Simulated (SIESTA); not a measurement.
## GeSe: equation of state with PBE

The system is GeSe.

```xyz
8
Lattice="10.7900 0.0000 0.0000 0.0000 3.8200 0.0000 0.0000 0.0000 4.3800" Properties=species:S:1:pos:R:3 pbc="T T T"
Se    1.5969    0.9550    2.2031
Se    6.9919    0.9550    4.3669
Se    3.7981    2.8650    0.0131
Se    9.1931    2.8650    2.1769
Ge    9.4844    0.9550    0.4643
Ge    4.0894    0.9550    1.7257
Ge    6.7006    2.8650    2.6543
Ge    1.3056    2.8650    3.9157
```

```json
{
  "Program": "SIESTA 5.4.2",
  "Task": "equation of state",
  "Functional": "PBE",
  "Potentials or basis": "PseudoDojo 0.4 standard (PBE files)",
  "Basis": "DZP (energy shift 0.003 Ry; two zetas on semicore shells)",
  "Grid cutoff": "800 Ry",
  "Energy shift": "0.003 Ry",
  "k mesh": "3 × 7 × 6",
  "Occupations": "fermi-dirac, width 0.05 eV",
  "Spin": "no spin polarisation"
}
```

```
Equilibrium volume                        : 24.57 Å³/atom (rough: see the caveat)
Bulk modulus at fixed shape and positions : 55 GPa (rough)
```

Energy against volume, from the lowest point:
| volume (Å³/atom) | energy (meV/atom) |
| --- | --- |
| 21.213 | 93.99 |
| 21.664 | 67.55 |
| 22.115 | 45.83 |
| 22.567 | 28.69 |
| 23.018 | 15.43 |
| 23.469 | 5.92 |
| 23.921 | 0.00 |

All runs of the series together: 39 min on 1 thread of Intel(R) Xeon(R) Platinum 8259CL CPU @ 2.50GHz (Skylake/Cascade Lake), with other jobs on the host.

Caveat: the minimum lies near or beyond the end of the volumes run; the cell was scaled at fixed shape and fractional positions, which overstates the stiffness of a crystal with free parameters, most of all of layers and chains; the basis of atomic orbitals isn't converged, which shifts pressures, moduli and gaps.
